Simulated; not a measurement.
**BaTiO3 (Barioperovskite): the effect of functional**

BaTiO3 (Barioperovskite):

```xyz
5
Lattice="3.9855 0.0000 0.0000 0.0000 2.8369 2.8451 0.0000 -2.8369 2.8451" Properties=species:S:1:pos:R:3 pbc="T T T"
Ba    0.0000    0.0000    0.0000
Ti    1.9928    0.0000    2.9157
O     1.9928    1.3804    4.2594
O     1.9928   -1.3804    4.2594
O     0.0000    0.0000    2.7735
```

Alike in all runs:

```yaml
Program: an electronic-structure code
Task: band structure
Potentials_or_basis: all-electron LAPW, scalar-relativistic
Cutoff: 386 eV (chosen from the basis error)
Basis_error_allowed: 0.002 eV/atom
k_mesh: 7 × 7 × 7
Occupations: fermi-dirac, width 0.05 eV
Spin: no spin polarisation
```

| functional | gap on the mesh (eV) | pressure (GPa) | largest force (eV/Å) |
| --- | --- | --- | --- |
| PBEsol | 1.94 | -3.9 | 0.29 |
| LDA | 1.90 | -8.6 | 0.32 |
| r2SCAN | ? | ? | ? |

Question: What does the run with functional r2SCAN give?

Answer: gap on the mesh 2.33 eV; pressure -0.9 GPa; largest force 0.32 eV/Å.

Caveats: spin-orbit coupling is left out, which moves the levels of the heavy elements.

A k mesh can miss the band edges.

Wall time of the runs with 5 atoms in the input: r2SCAN band structure, 40 s; PBEsol band structure, 41 s; LDA band structure, 41 s. They ran on 4 threads of Intel Xeon Platinum 8375C (Ice Lake). Each time covers all that its run computed. The hosts were shared, and the program was a development build.
